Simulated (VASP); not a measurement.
Here is a VASP 6.6.1 calculation.

INCAR

```
PREC = Accurate
ENCUT = 520
EDIFF = 1E-7
ISMEAR = 0
SIGMA = 0.1
LREAL = False
LASPH = True
NELM = 100
ALGO = Fast
ISIF = 2
LWAVE = False
LCHARG = False
GGA = PE
NBANDS = 11
```

Contents of KPOINTS:

```
Automatic mesh
0
Gamma
  6 6 6
```

POSCAR

```
AlAs
1.0
    0.0000000000      2.6484560000      2.6484560000
    2.6484560000      0.0000000000      2.6484560000
    2.6484560000      2.6484560000      0.0000000000
Al As
1 1
Direct
    0.5000000000      0.5000000000      0.5000000000
    0.0000000000      0.0000000000      0.0000000000
```

Potentials or basis: VASP PAW PBE potentials, release 64 (Al, As).

Run with:

```bash
$ cat potpaw_PBE.64/Al/POTCAR potpaw_PBE.64/As/POTCAR > POTCAR
$ mpirun -np 1 vasp_std > vasp.out
```

What does it give for the pressure?

1.0 GPa.

Estimate the band gap on the k mesh.

none (metal or under the smearing width).

Time and hardware: the PBE single point behind this (2 atoms in its input) took 7.4 s of wall time on one MPI rank of Intel Xeon Platinum 8375C (Ice Lake). The host was shared, so the time is rough.
